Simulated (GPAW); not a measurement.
AlRu:

```xyz
2
Lattice="2.9916 0.0000 0.0000 0.0000 2.9916 0.0000 0.0000 0.0000 2.9916" Properties=species:S:1:pos:R:3 pbc="T T T"
Ru    1.4958    1.4958    1.4958
Al    0.0000    0.0000    0.0000
```

| Property | Result |
| --- | --- |
| Program | GPAW 26.7.0 |
| Task | relaxation of cell and atoms |
| Functional | revPBE |
| Potentials or basis | the program's PAW data sets (release 1.2.1) made for this functional |
| Cutoff | 600 eV |
| Basis | pw |
| k mesh | 9 × 9 × 9 |
| Occupations | fermi-dirac, width 0.05 eV |
| Spin | no spin polarisation |

At the start: pressure 6.0 GPa; volume 13.39 Å³/atom.

Where does the relaxation end?

Over 3 steps the energy falls by 7.2 meV/atom and the volume is 13.77 Å³/atom (+2.8 %); space group Pm-3m (No. 221, to 0.05 Å).

Step by step:
```tsv
step	energy change (eV)	largest force (eV/Å)	pressure (GPa)	volume (Å³)
1	0.0000	0.0000	5.97	26.77
2	-0.0087	0.0000	3.65	27.06
3	-0.0144	0.0000	0.12	27.53
```

Final structure:
```cif
data_structure
_symmetry_space_group_name_H-M 'P 1'
_symmetry_Int_Tables_number 1
_cell_length_a 3.0197
_cell_length_b 3.0197
_cell_length_c 3.0197
_cell_angle_alpha 90.000
_cell_angle_beta 90.000
_cell_angle_gamma 90.000
_cell_volume 27.53
loop_
_atom_site_label
_atom_site_type_symbol
_atom_site_fract_x
_atom_site_fract_y
_atom_site_fract_z
_atom_site_occupancy
Ru1 Ru 0.50000 0.50000 0.50000 1
Al1 Al 0.00000 0.00000 0.00000 1
```

Caveat: the real-space grid changes only in steps as the cell moves.

Run time: the revPBE cell relaxation behind this (2 atoms in its input) took 42 s of wall time on one thread of Arm Neoverse V1. The host was shared, so the time is rough.
